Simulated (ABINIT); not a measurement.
# GeSe (Fm-3m) in ABINIT: settings compared

One crystal, GeSe, is run at these levels: LDA, PBEsol; tasks: equation of state.

All numbers are computed with ABINIT 10.8.3 (patched build); they aren't measurements. Logs are shortened: lines on timing, memory, paths and dates and some standing lists are left out, and cuts for length are marked. The log counts tension as positive stress, the text compression.

### 1 Starting point

The structure is cubic, space group Fm-3m (No. 225). The conventional cell has a = 5.617 Å, b = 5.617 Å, c = 5.617 Å, α = 90.00°, β = 90.00°, γ = 90.00°. Se (site symmetry m-3m) has 6 Ge at 2.81 Å as nearest neighbours. Ge (site symmetry m-3m) has 6 Se at 2.81 Å as nearest neighbours.

Measurements of this composition are mostly on another form, of space group No. 62.

### 2 Equation of state, LDA

run.abi

```
ndtset 7
getwfk -1
scalecart1 3*0.9795861087
scalecart2 3*0.9864848297
scalecart3 3*0.9932883884
scalecart4 3*1.0000000000
scalecart5 3*1.0066227096
scalecart6 3*1.0131594038
scalecart7 3*1.0196128224

pp_dirpath "./"
pseudos "Se.LDA_PW-JTH.xml, Ge.LDA_PW-JTH.xml"

acell 7.5055258742 7.5055258742 7.5055258742
rprim
     0.0000000000     0.7071067812     0.7071067812
     0.7071067812     0.0000000000     0.7071067812
     0.7071067812     0.7071067812     0.0000000000
ntypat 2
znucl 34 32
natom 2
typat 1 2
xred
     0.5000000000     0.5000000000     0.5000000000
     0.0000000000     0.0000000000     0.0000000000

ecut 22.0
pawecutdg 44.0

kptopt 1
ngkpt 8 8 8
nshiftk 1
shiftk 0.0 0.0 0.0

ixc 7

nband 14
occopt 3
tsmear 0.00183747

nstep 100
tolvrs 1.0e-9

iomode 3
prtwf 1
prtden 0
prteig 0
prtebands 0
enunit 1
```

Potentials or basis: JTH PAW LDA v2.0.

Command:

```sh
abinit run.abi > log 2>&1
```

run.abo:

```text
.Version 10.8.3 of ABINIT
 DATASET    1 : space group Fm -3 m (#225); Bravais cF (face-center cubic)
================================================================================
 Values of the parameters that define the memory need for DATASET  1.
     intxc =       0    ionmov =       0      iscf =      17    lmnmax =      18
     lnmax =       6     mgfft =      32  mpssoang =       3    mqgrid =    3001
     natom =       2  nloc_mem =       2    nspden =       1   nspinor =       1
    nsppol =       1      nsym =      48    n1xccc =       1    ntypat =       2
    occopt =       3   xclevel =       1
       mpw =        1397          nfft =       32768          nkpt =          29
 PAW method is used; the additional fine FFT grid is defined by:
   mgfftf=        45    nfftf =     91125
================================================================================
================================================================================
[... 71 lines left out ...]
 DATASET    7 : space group Fm -3 m (#225); Bravais cF (face-center cubic)
================================================================================
 Values of the parameters that define the memory need for DATASET  7.
     intxc =       0    ionmov =       0      iscf =      17    lmnmax =      18
     lnmax =       6     mgfft =      36  mpssoang =       3    mqgrid =    3001
     natom =       2  nloc_mem =       2    nspden =       1   nspinor =       1
    nsppol =       1      nsym =      48    n1xccc =       1    ntypat =       2
    occopt =       3   xclevel =       1
       mpw =        1587          nfft =       46656          nkpt =          29
 PAW method is used; the additional fine FFT grid is defined by:
   mgfftf=        48    nfftf =    110592
================================================================================
================================================================================

--------------------------------------------------------------------------------
------------- Echo of variables that govern the present computation ------------
--------------------------------------------------------------------------------
 -outvars: echo values of preprocessed input variables --------
            acell      7.5055258742E+00  7.5055258742E+00  7.5055258742E+00 Bohr
              amu      7.89600000E+01  7.26100000E+01
             ecut      2.20000000E+01 Hartree
           enunit           1
           getwfk          -1
              ixc           7
           jdtset        1    2    3    4    5    6    7
         kptrlatt        8    0    0      0    8    0      0    0    8
          kptrlen1     5.88184711E+01
          kptrlen2     5.92326993E+01
          kptrlen3     5.96412136E+01
          kptrlen4     6.00442070E+01
          kptrlen5     6.04418623E+01
          kptrlen6     6.08343530E+01
          kptrlen7     6.12218434E+01
            natom           2
            nband          14
           ndtset           7
            ngfft1         32      32      32
            ngfft2         32      32      32
            ngfft3         32      32      32
            ngfft4         32      32      32
            ngfft5         32      32      32
            ngfft6         36      36      36
            ngfft7         36      36      36
          ngfftdg1         45      45      45
          ngfftdg2         48      48      48
          ngfftdg3         48      48      48
          ngfftdg4         48      48      48
          ngfftdg5         48      48      48
          ngfftdg6         48      48      48
          ngfftdg7         48      48      48
             nkpt          29
            nstep         100
             nsym          48
           ntypat           2
           occopt           3
        pawecutdg      4.40000000E+01 Hartree
           prtden           0
        prtebands           0
           prteig           0
            rprim1     0.0000000000E+00  6.9267198023E-01  6.9267198023E-01
                       6.9267198023E-01  0.0000000000E+00  6.9267198023E-01
                       6.9267198023E-01  6.9267198023E-01  0.0000000000E+00
            rprim2     0.0000000000E+00  6.9755011263E-01  6.9755011263E-01
                       6.9755011263E-01  0.0000000000E+00  6.9755011263E-01
                       6.9755011263E-01  6.9755011263E-01  0.0000000000E+00
            rprim3     0.0000000000E+00  7.0236095512E-01  7.0236095512E-01
                       7.0236095512E-01  0.0000000000E+00  7.0236095512E-01
                       7.0236095512E-01  7.0236095512E-01  0.0000000000E+00
[... 31 lines left out ...]
            xcart1     5.1988674700E+00  5.1988674700E+00  5.1988674700E+00
                       0.0000000000E+00  0.0000000000E+00  0.0000000000E+00
            xcart2     5.2354804189E+00  5.2354804189E+00  5.2354804189E+00
                       0.0000000000E+00  0.0000000000E+00  0.0000000000E+00
            xcart3     5.2715883217E+00  5.2715883217E+00  5.2715883217E+00
                       0.0000000000E+00  0.0000000000E+00  0.0000000000E+00
            xcart4     5.3072082421E+00  5.3072082421E+00  5.3072082421E+00
                       0.0000000000E+00  0.0000000000E+00  0.0000000000E+00
            xcart5     5.3423563411E+00  5.3423563411E+00  5.3423563411E+00
                       0.0000000000E+00  0.0000000000E+00  0.0000000000E+00
            xcart6     5.3770479384E+00  5.3770479384E+00  5.3770479384E+00
                       0.0000000000E+00  0.0000000000E+00  0.0000000000E+00
            xcart7     5.4112975748E+00  5.4112975748E+00  5.4112975748E+00
                       0.0000000000E+00  0.0000000000E+00  0.0000000000E+00
             xred      5.0000000000E-01  5.0000000000E-01  5.0000000000E-01
                       0.0000000000E+00  0.0000000000E+00  0.0000000000E+00
            znucl       34.00000   32.00000

================================================================================

 chkinp: Checking input parameters for consistency, jdtset=   1.

 chkinp: Checking input parameters for consistency, jdtset=   2.
[... 40 lines left out ...]
 getcut: wavevector=  0.0000  0.0000  0.0000  ngfft=  45  45  45
         ecut(hartree)=     44.000   => boxcut(ratio)=   2.00418

--- Pseudopotential description ------------------------------------------------
- pspini: atom type   1  psp file is ./Se.LDA_PW-JTH.xml
 Pseudopotential format is: paw10
 basis_size (lnmax)=  4 (lmn_size=  8), orbitals=   0   0   1   1
 Spheres core radius: rc_sph= 2.21132333
 Shapefunction is BESSEL type: shapef(r,l)=aa(1,l)*jl(q(1,l)*r)+aa(2,l)*jl(q(2,l)*r)
 Radius for shape functions =  2.00656599
 Compensation charge density is not taken into account in XC energy/potential

- pspini: atom type   2  psp file is ./Ge.LDA_PW-JTH.xml
 Pseudopotential format is: paw10
 basis_size (lnmax)=  6 (lmn_size= 18), orbitals=   0   0   1   1   2   2
 Spheres core radius: rc_sph= 2.30476891
 Shapefunction is SIN type: shapef(r)=[sin(pi*r/rshp)/(pi*r/rshp)]**2
 Radius for shape functions =  1.99988291
 Compensation charge density is not taken into account in XC energy/potential

   1.00335806E+03                                ecore*ucvol(ha*bohr**3)
--------------------------------------------------------------------------------

================================================================================

--- !BeginCycle
iteration_state: {dtset: 1, }
solver: {iscf: 17, nstep: 100, nline: 4, wfoptalg: 10, }
tolerances: {tolvrs: 1.00E-09, }
...
[... 889 lines left out ...]
 getcut: wavevector=  0.0000  0.0000  0.0000  ngfft=  36  36  36
         ecut(hartree)=     22.000   => boxcut(ratio)=   2.24216

 getcut : COMMENT -
  Note that boxcut > 2.2 ; recall that boxcut=Gcut(box)/Gcut(sphere) = 2
  is sufficient for exact treatment of convolution.
  Such a large boxcut is a waste : you could raise ecut
  e.g. ecut=   27.650115 Hartrees makes boxcut=2

 Fine grid specifications (used for densities):

 getcut: wavevector=  0.0000  0.0000  0.0000  ngfft=  48  48  48
         ecut(hartree)=     44.000   => boxcut(ratio)=   2.11393
--------------------------------------------------------------------------------
[... 172 lines left out ...]
 getcut: wavevector=  0.0000  0.0000  0.0000  ngfft=  36  36  36
         ecut(hartree)=     22.000   => boxcut(ratio)=   2.22797

 getcut : COMMENT -
  Note that boxcut > 2.2 ; recall that boxcut=Gcut(box)/Gcut(sphere) = 2
  is sufficient for exact treatment of convolution.
  Such a large boxcut is a waste : you could raise ecut
  e.g. ecut=   27.301212 Hartrees makes boxcut=2

 Fine grid specifications (used for densities):

 getcut: wavevector=  0.0000  0.0000  0.0000  ngfft=  48  48  48
         ecut(hartree)=     44.000   => boxcut(ratio)=   2.10055
--------------------------------------------------------------------------------
[... 141 lines left out ...]
-Cartesian components of stress tensor (GPa)         [Pressure= -6.5430E+00 GPa]
- sigma(1 1)=  6.54295561E+00  sigma(3 2)=  0.00000000E+00
- sigma(2 2)=  6.54295561E+00  sigma(3 1)=  0.00000000E+00
- sigma(3 3)=  6.54295561E+00  sigma(2 1)=  0.00000000E+00

== END DATASET(S) ==============================================================
================================================================================

 -outvars: echo values of variables after computation  --------
            acell      7.5055258742E+00  7.5055258742E+00  7.5055258742E+00 Bohr
           etotal1    -1.0551306444E+02
           etotal2    -1.0551304223E+02
           etotal3    -1.0551272243E+02
           etotal4    -1.0551215892E+02
           etotal5    -1.0551135851E+02
           etotal6    -1.0551035729E+02
           etotal7    -1.0550917202E+02
            fcart1    -0.0000000000E+00 -0.0000000000E+00 -0.0000000000E+00
                      -0.0000000000E+00 -0.0000000000E+00 -0.0000000000E+00
            fcart2    -0.0000000000E+00 -0.0000000000E+00 -0.0000000000E+00
                      -0.0000000000E+00 -0.0000000000E+00 -0.0000000000E+00
            fcart3    -0.0000000000E+00 -0.0000000000E+00 -0.0000000000E+00
                      -0.0000000000E+00 -0.0000000000E+00 -0.0000000000E+00
            fcart4    -0.0000000000E+00 -0.0000000000E+00 -0.0000000000E+00
                      -0.0000000000E+00 -0.0000000000E+00 -0.0000000000E+00
            fcart5    -0.0000000000E+00 -0.0000000000E+00 -0.0000000000E+00
                      -0.0000000000E+00 -0.0000000000E+00 -0.0000000000E+00
[... 38 lines left out ...]
                       0.0000000000E+00  0.0000000000E+00  0.0000000000E+00
           xangst1     2.7511221857E+00  2.7511221857E+00  2.7511221857E+00
                       0.0000000000E+00  0.0000000000E+00  0.0000000000E+00
           xangst2     2.7704969239E+00  2.7704969239E+00  2.7704969239E+00
                       0.0000000000E+00  0.0000000000E+00  0.0000000000E+00
           xangst3     2.7896044032E+00  2.7896044032E+00  2.7896044032E+00
                       0.0000000000E+00  0.0000000000E+00  0.0000000000E+00
           xangst4     2.8084536533E+00  2.8084536533E+00  2.8084536533E+00
                       0.0000000000E+00  0.0000000000E+00  0.0000000000E+00
           xangst5     2.8270532263E+00  2.8270532263E+00  2.8270532263E+00
                       0.0000000000E+00  0.0000000000E+00  0.0000000000E+00
           xangst6     2.8454112290E+00  2.8454112290E+00  2.8454112290E+00
                       0.0000000000E+00  0.0000000000E+00  0.0000000000E+00
           xangst7     2.8635353561E+00  2.8635353561E+00  2.8635353561E+00
                       0.0000000000E+00  0.0000000000E+00  0.0000000000E+00
             xred      5.0000000000E-01  5.0000000000E-01  5.0000000000E-01
                       0.0000000000E+00  0.0000000000E+00  0.0000000000E+00
 Calculation completed.
```

Run time: 99 s. Hardware: 1 thread of Arm Neoverse V2, shared host; peak memory 0.15 GiB.

What came out:

* Equilibrium volume: 21.00 Å³/atom
* Bulk modulus: 72 GPa
* Pressure derivative of the bulk modulus: 4.4 (rough: it moves with the points fitted)

Energy against volume, from the lowest point:
```csv
volume (Å³/atom),energy (meV/atom)
20.822,0.00
21.265,0.30
21.708,4.65
22.151,12.32
22.594,23.21
23.037,36.83
23.481,52.96
```

Caveat: pressures at fixed basis lie under the slope of the energies.

### 3 Equation of state, PBEsol

run.abi: that of step 2 with these lines changed.

```diff
@@ -11,3 +11,3 @@
 pp_dirpath "./"
-pseudos "Se.LDA_PW-JTH.xml, Ge.LDA_PW-JTH.xml"
+pseudos "Se.GGA_PBE-JTH.xml, Ge.GGA_PBE-JTH.xml"
 
@@ -28,2 +28,3 @@
 pawecutdg 44.0
+pawxcdev 0
 
@@ -34,3 +35,3 @@
 
-ixc 7
+ixc -116133
```

Potentials or basis: JTH PAW PBE v2.0.

Command:

```sh
abinit run.abi > log 2>&1
```

run.abo:

```text
.Version 10.8.3 of ABINIT
 DATASET    1 : space group Fm -3 m (#225); Bravais cF (face-center cubic)
================================================================================
 Values of the parameters that define the memory need for DATASET  1.
     intxc =       0    ionmov =       0      iscf =      17    lmnmax =      18
     lnmax =       6     mgfft =      32  mpssoang =       3    mqgrid =    3001
     natom =       2  nloc_mem =       2    nspden =       1   nspinor =       1
    nsppol =       1      nsym =      48    n1xccc =       1    ntypat =       2
    occopt =       3   xclevel =       2
       mpw =        1397          nfft =       32768          nkpt =          29
 PAW method is used; the additional fine FFT grid is defined by:
   mgfftf=        45    nfftf =     91125
================================================================================
================================================================================
[... 71 lines left out ...]
 DATASET    7 : space group Fm -3 m (#225); Bravais cF (face-center cubic)
[... 1423 lines left out ...]
                      -0.0000000000E+00 -0.0000000000E+00 -0.0000000000E+00
            fcart5    -0.0000000000E+00 -0.0000000000E+00 -0.0000000000E+00
                      -0.0000000000E+00 -0.0000000000E+00 -0.0000000000E+00
[... 38 lines left out ...]
                       0.0000000000E+00  0.0000000000E+00  0.0000000000E+00
           xangst1     2.7511221857E+00  2.7511221857E+00  2.7511221857E+00
                       0.0000000000E+00  0.0000000000E+00  0.0000000000E+00
           xangst2     2.7704969239E+00  2.7704969239E+00  2.7704969239E+00
                       0.0000000000E+00  0.0000000000E+00  0.0000000000E+00
           xangst3     2.7896044032E+00  2.7896044032E+00  2.7896044032E+00
                       0.0000000000E+00  0.0000000000E+00  0.0000000000E+00
           xangst4     2.8084536533E+00  2.8084536533E+00  2.8084536533E+00
                       0.0000000000E+00  0.0000000000E+00  0.0000000000E+00
           xangst5     2.8270532263E+00  2.8270532263E+00  2.8270532263E+00
                       0.0000000000E+00  0.0000000000E+00  0.0000000000E+00
           xangst6     2.8454112290E+00  2.8454112290E+00  2.8454112290E+00
                       0.0000000000E+00  0.0000000000E+00  0.0000000000E+00
           xangst7     2.8635353561E+00  2.8635353561E+00  2.8635353561E+00
                       0.0000000000E+00  0.0000000000E+00  0.0000000000E+00
             xred      5.0000000000E-01  5.0000000000E-01  5.0000000000E-01
                       0.0000000000E+00  0.0000000000E+00  0.0000000000E+00
 Calculation completed.
```

It took 2.4 min on 1 thread of Arm Neoverse V2, shared host; peak memory 0.16 GiB.

What came out:

| Item | Value |
| --- | --- |
| Equilibrium volume | 21.51 Å³/atom |
| Bulk modulus | 67 GPa |
| Pressure derivative of the bulk modulus | 4.4 (rough: it moves with the points fitted) |

Energy against volume, from the lowest point:
| volume (Å³/atom) | energy (meV/atom) |
| --- | --- |
| 20.822 | 4.56 |
| 21.265 | 0.17 |
| 21.708 | 0.00 |
| 22.151 | 3.32 |
| 22.594 | 9.99 |
| 23.037 | 19.55 |
| 23.481 | 31.74 |

Caveat: pressures at fixed basis lie under the slope of the energies; the PAW data sets were made with another functional, which shifts forces and pressure a little.
